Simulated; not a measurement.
Crystal: SnS.

```
Sn S
1.0
     2.07400   -5.74000    0.00000
     2.07400    5.74000    0.00000
     0.00000    0.00000    4.17700
Sn S
2 2
Direct
  0.12000 0.88000 0.75000
  0.88000 0.12000 0.25000
  0.34900 0.65100 0.75000
  0.65100 0.34900 0.25000
```

Measurements of this composition are mostly on another form, of space group No. 62.

Base run:

```yaml
Program: an electronic-structure code
Functional: r2SCAN
Potentials_or_basis: built-in PAW
Cutoff: "500 eV (not typed: the program's choice for these potentials)"
k_mesh: 7 × 7 × 7
Occupations: fermi-dirac, width 0.05 eV
Spin: no spin polarisation
```

Its results: band gap on the k mesh 1.01 eV, indirect (least direct gap 1.20 eV); pressure -2.6 GPa; largest force 0.610 eV/Å.

Q: The run is repeated on the same cell with these changes: functional from r2SCAN to PBE; cutoff from 500 eV (not typed: the program's choice for these potentials) to 420 eV (not typed: the program's choice for these potentials); occupations from fermi-dirac, width 0.05 eV to gaussian, width 0.012 eV. What comes out?

A: Band gap on the k mesh 0.85 eV, indirect (least direct gap 0.98 eV); pressure -1.4 GPa; largest force 0.427 eV/Å.

Caveats: spin-orbit coupling is left out, which moves the levels of the heavy elements; the cell was measured hot, at 905 K; the k mesh misses the band edges, so the gap on the mesh is wider than the one along the path (some runs); the PAW data sets come from PBE, with cores solved anew for the run's functional, which leaves a small shift of forces and pressure (some runs); odd divisions of the mesh miss points on the zone boundary, where band edges often lie, so the gap on the mesh can be too wide (some runs).

Wall time of the runs with 4 atoms in the input: PBE single point, 3.9 s; r2SCAN band structure, 15 s. They ran on 2 threads of Intel Xeon Platinum 8375C (Ice Lake). Launch command: `dft run input.yaml --threads 2 --pin off --max-ram 5632MiB --backend cpu --events-out ev --progress --plain --runs-dir out`. Each time covers all that its run computed. The hosts were shared, and the program was a development build.
